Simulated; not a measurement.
**TaNi3: equation of state with PBE**

TaNi3:

```
CELL_PARAMETERS angstrom
-1.81350 1.81350 3.72750
1.81350 -1.81350 3.72750
1.81350 1.81350 -3.72750
ATOMIC_POSITIONS crystal
Ta 0.00000 0.00000 0.00000
Ni 0.50000 0.50000 0.00000
Ni 0.25000 0.75000 0.50000
Ni 0.75000 0.25000 0.50000
```

| Property | Result |
| --- | --- |
| Program | unnamed code |
| Task | equation of state |
| Functional | PBE |
| Potentials or basis | built-in PAW |
| Cutoff | 420 eV |
| Density cutoff | 1680 eV |
| k mesh | 10 × 10 × 10 |
| Occupations | fermi-dirac, width 0.05 eV |
| Spin | collinear spin, ferromagnetic start |
| Starting moments | [0.0, 1.0, 1.0, 1.0] μB |

| Property | Result |
| --- | --- |
| Equilibrium volume | 12.39 Å³/atom |
| Bulk modulus at fixed shape and positions | 220 GPa |
| Pressure derivative of the bulk modulus | 4.5 |

Energy against volume, from the lowest point:
| volume (Å³/atom) | energy (meV/atom) |
| --- | --- |
| 11.523 | 47.01 |
| 11.769 | 22.90 |
| 12.014 | 7.63 |
| 12.259 | 0.27 |
| 12.504 | 0.00 |
| 12.749 | 6.08 |
| 12.994 | 17.85 |

All runs of the series together: 2.2 min on 2 threads of Arm Neoverse V2, with other jobs on the host.

Caveat: the cell was scaled at fixed shape and fractional positions, which overstates the stiffness of a crystal with free parameters, most of all of layers and chains. Spin-orbit coupling is left out, which matters for the levels of Ta.
